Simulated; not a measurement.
## Trial inputs on CsPbBr3

All trials start from this input:

```yaml
crystal:
  lattice:
    - [5.94863082, 0.0, 0.0]
    - [0.0, 5.94863082, 0.0]
    - [0.0, 0.0, 5.94863082]
  atoms:
    - { symbol: Cs, position: [0.0, 0.0, 0.0] }
    - { symbol: Pb, position: [0.5, 0.5, 0.5] }
    - { symbol: Br, position: [0.5, 0.5, 0.0] }
    - { symbol: Br, position: [0.5, 0.0, 0.5] }
    - { symbol: Br, position: [0.0, 0.5, 0.5] }
basis:
  ecutwfc: 420
kpoints:
  mp_grid: { grid: [4, 4, 4] }
hamiltonian:
  xc: pbe
scf:
  occupations: { method: gaussian, width: 0.1 }
output:
  forces: true
  stress: true
  eigenvalues: true
```

Command:

```bash
dft run input.yaml --threads 1 --pin off --max-ram 1331MiB --backend cpu --events-out ev --progress --plain --runs-dir out
```

The run converges in 6 SCF iterations on 10 irreducible k-points: pressure 0.62 GPa, gap on the sampled k-points 1.68 eV.

These settings were drawn at random to show what each does; none of the numbers is a converged property of the crystal. Each trial's input is given as a difference from the reference's; energies are extrapolated to zero smearing where there is one, and pressure is positive in compression.

Trial 1:

```diff
-basis:
-  ecutwfc: 420
+basis: {}
 kpoints:
-  mp_grid: { grid: [4, 4, 4] }
+  mp_grid: { grid: [2, 2, 2], shift: [0.88, 0.54, 0.79] }
 hamiltonian:
-  xc: pbe
+  xc: blyp
 scf:
-  occupations: { method: gaussian, width: 0.1 }
+  occupations: { method: fermi_dirac }
```

What happens?

The run converges in 6 SCF iterations on 8 irreducible k-points: pressure 1.81 GPa, gap on the sampled k-points 2.90 eV. It warns that the mesh lowers the symmetry.

Trial 2:

```diff
 basis:
+  precision: f64
 kpoints:
-  mp_grid: { grid: [4, 4, 4] }
+  mp_grid: { grid: [1, 3, 4] }
 scf:
-  occupations: { method: gaussian, width: 0.1 }
+  occupations: { method: tetrahedron }
+  lower_state_search: standard
```

How does this run end?

The run converges in 7 SCF iterations on 6 irreducible k-points: energy 282 meV per atom below the reference, pressure -0.99 GPa, gap on the sampled k-points 3.27 eV. It warns that the printed bands weren't solved further after the SCF; that the mesh lowers the symmetry; that forces and stress under tetrahedra may miss the energy's slope.

Trial 3:

```diff
 basis:
-  ecutwfc: 420
+  ecutwfc: 300
 kpoints:
-  mp_grid: { grid: [4, 4, 4] }
+  mp_grid: { grid: [1, 1, 5] }
```

What happens?

The run converges in 7 SCF iterations on 3 irreducible k-points: energy 466 meV per atom below the reference, pressure -1.81 GPa, gap on the sampled k-points 4.35 eV. It warns that the cutoff lies under the recommended one, 420 eV for these potentials; that the mesh lowers the symmetry.

Trial 4:

```diff
 kpoints:
-  mp_grid: { grid: [4, 4, 4] }
+  mp_grid: { grid: [1, 1, 1], shift: [0.25, 0.25, 0.25] }
 scf:
+  convergence: { dr2_threshold: "1e-11 eV" }
```

How does this run end?

The run converges in 9 SCF iterations on 1 irreducible k-point: energy 109 meV per atom below the reference, pressure -0.33 GPa, gap on the sampled k-points 5.49 eV.

Trial 5 (atoms thrown far):

```diff
 crystal:
   atoms:
-    - { symbol: Cs, position: [0.0, 0.0, 0.0] }
-    - { symbol: Pb, position: [0.5, 0.5, 0.5] }
-    - { symbol: Br, position: [0.5, 0.5, 0.0] }
-    - { symbol: Br, position: [0.5, 0.0, 0.5] }
-    - { symbol: Br, position: [0.0, 0.5, 0.5] }
+    - { symbol: Cs, position: [-0.0483924249, -0.0668448569, 0.322991724] }
+    - { symbol: Pb, position: [0.448921854, 0.1540782046, 0.4444082864] }
+    - { symbol: Br, position: [0.6244659867, 0.6948673763, 0.0043469935] }
+    - { symbol: Br, position: [0.2436025758, 0.149463692, 0.3824690129] }
+    - { symbol: Br, position: [0.1186458927, 0.5892594677, 0.8437936872] }
 basis:
-  ecutwfc: 420
+  ecutwfc: 330
 kpoints:
-  mp_grid: { grid: [4, 4, 4] }
+  mp_grid: { kspacing: 0.78 }
 scf:
-  occupations: { method: gaussian, width: 0.1 }
+  occupations: { method: fermi_dirac, width: 0.019 }
+  mixing:
+    algorithm: broyden
+    beta: 0.43
+    ndim: 20
+    preconditioner: local_kerker
+  initial_density: { chi_scale: 0, normalization: atom }
+  max_iter: 61
```

What does the program give?

The run converges in 12 SCF iterations on 8 irreducible k-points: energy 16.21 eV per atom above the reference, pressure 85.18 GPa, largest force 228.746 eV/Å, gap on the sampled k-points 0.30 eV. It warns that the cutoff lies under the recommended one, 420 eV for these potentials.

Wall time of the runs with 5 atoms in the input: PBE single point (5 runs), 2.7 to 8.2 s each; BLYP single point, 7.6 s. They ran on one thread (processor not recorded). This isn't a like-for-like benchmark. The program was a development build.
